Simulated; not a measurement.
# LaCuS$_{2}$: input and output

Input file of the program:

```yaml
crystal:
  lattice:
    - [6.67931615, 0.0, 0.0]
    - [0.0, 7.37746242, 0.0]
    - [-1.06153958, 0.0, 6.90814626]
  atoms:
    - { symbol: La, position: [0.80688, 0.05472, 0.19758] }
    - { symbol: La, position: [0.19312, 0.55472, 0.30242] }
    - { symbol: La, position: [0.19312, 0.94528, 0.80242] }
    - { symbol: La, position: [0.80688, 0.44528, 0.69758] }
    - { symbol: S, position: [0.4147, 0.6184, 0.7194] }
    - { symbol: S, position: [0.5853, 0.1184, 0.7806] }
    - { symbol: S, position: [0.5853, 0.3816, 0.2806] }
    - { symbol: S, position: [0.4147, 0.8816, 0.2194] }
    - { symbol: Cu, position: [0.4112, 0.15223, 0.4342] }
    - { symbol: Cu, position: [0.5888, 0.65223, 0.0658] }
    - { symbol: Cu, position: [0.5888, 0.84777, 0.5658] }
    - { symbol: Cu, position: [0.4112, 0.34777, 0.9342] }
    - { symbol: S, position: [0.0873, 0.2281, 0.5015] }
    - { symbol: S, position: [0.9127, 0.7281, 0.9985] }
    - { symbol: S, position: [0.9127, 0.7719, 0.4985] }
    - { symbol: S, position: [0.0873, 0.2719, 0.0015] }
  symmetry: { tolerance: 0.0003 }
kpoints:
  mp_grid: { grid: [4, 4, 4], shift: [0, 0, 0] }
magnetization:
  spin_polarized: false
scf:
  occupations: { method: gaussian, width: 0.0603 }
  lower_state_search: "off"
  max_iter: 200
hamiltonian:
  pseudopotentials: { kind: paw }
  xc: r2scan
basis:
  ecutwfc: 500
  fft_grid_basis: typed
output:
  forces: true
  stress: true
  eigenvalues: true
  bader: true
  populations: true
  elf: true
  write_potential: true
  volumetric_format: npy
  dos:
    e_range: [-12, 8]
    de: 0.05
    projected: { site_lists: { Cu: [Cu], La: [La], S: [S] } }
checkpoint:
  read: saved_state
```

The saved state is an earlier solution for the same cell, perhaps on another mesh. 

Output (shortened):

```
La: projections on atomic orbitals take those of the free atom [Kr 4d10] 4f0 5s2 5p6 5d1 6s2, of charge +0.00 (hamiltonian.pseudopotentials.projection_atoms); the dataset's partial waves leave at most 1.9e-5 of an orbital's norm unspanned inside its sphere
Pseudopotentials: kind: paw
Pseudopotential: La, paw, valence charge 11, recommended cutoff 500 eV (meta_gga), La.paw
Pseudopotential: S, paw, valence charge 6, recommended cutoff 500 eV (meta_gga), S.paw
Pseudopotential: Cu, paw, valence charge 19, recommended cutoff 500 eV (meta_gga), Cu.paw
Functional definition: r2SCAN
  exchange = r2scan_x(k0 = k0, k1 = k1, a1 = a1)
  correlation = r2scan_c
Crystal: 16 atoms, lattice volume = 340.409 Å³
Basis set: ecut = 500 eV, 8655 PW (Γ), exchange–correlation on 200×216×216 points (64 copies of the dense FFT grid, shifted against one another)
Bands: 101, of which v1, the nominal top of the filled ones, is band 84 counted from 1 (83 counted from 0)
Symmetry: 4 space group operations
Space group: P21/c (ITA 14), of the structure as read, at distance tolerance 2.1e-3 Å
k-points: 30 of 64
Initial density: read from a saved state, or passed on in memory by an earlier SCF of this step, an earlier step, the calling program or the single point that the run made first
Functional: x = r2scan, c = r2scan; τ floored in thin density (d = 2e-4 eV/Å³)
Free energy (F): -58857.1487 eV
Harris-Foulkes:  -58857.1487 eV  (|F-HF|=7.78e-8)
Internal energy: -58857.1487 eV  (E = F + TS)
E sigma→0 (E₀):  -58857.1487 eV
Fermi energy:    10.2813 eV
--- Per-component energies (eV) ---
  E_band       = -2105.2322
  E_kinetic    = 2819.7746
  E_local      = -27301.6452  (includes V_loc(G=0)·N_el)
  E_nonlocal   = 2228.4037
  E_hartree    = 12133.2948
  E_xc         = -1596.1093
  E_vxc        = -1889.7580  (∫ρ·V_xc dr)
  E_paw        = -33379.3172  (= ΣΔE_a)
  E_vpaw       = -2329.7432  (= ΣTr[D̂ρ^β])
  E_aug_tail   = 0.0006  (compensation charges beyond the density's cutoff)
  E_vtau       = 101.1485  (kinetic-family band-sum trace: ∫τ·v_τ [+ j·A + Jᵃ·Aᵃ] dr)
  E_ewald      = -13759.7420
  E_core_change = -1.8085  (= ΣΔE_core)
  E_smearing   =  0.0000  (= −TS)
--- Stress (GPa, compression-positive) ---
       -1.9892       0.0000       0.2107
        0.0000      -2.6025       0.0000
        0.2107       0.0000      -2.2179
  P = ⅓ Tr σ = -2.2699 GPa (-22.699 kbar)
--- Löwdin populations: 16 sites ---
  site symbol       q [e]
     0     La     10.4647
     1     La     10.4647
     2     La     10.4647
     3     La     10.4647
     4      S      6.5509
     5      S      6.5509
     6      S      6.5509
     7      S      6.5509
     8     Cu     18.3606
     9     Cu     18.3606
    10     Cu     18.3606
    11     Cu     18.3606
    12      S      6.4433
    13      S      6.4433
    14      S      6.4433
    15      S      6.4433
  spilling = 0.0043 (of n_electrons = 168.0000)
```

Origin: a database entry at a rescaled volume. Caveats: f levels without a U or exact exchange are poorly placed.

Time and hardware: the run behind this (16 atoms in its input) needed 4.2 min (wall time) on one thread (processor not recorded). The program was a development build.
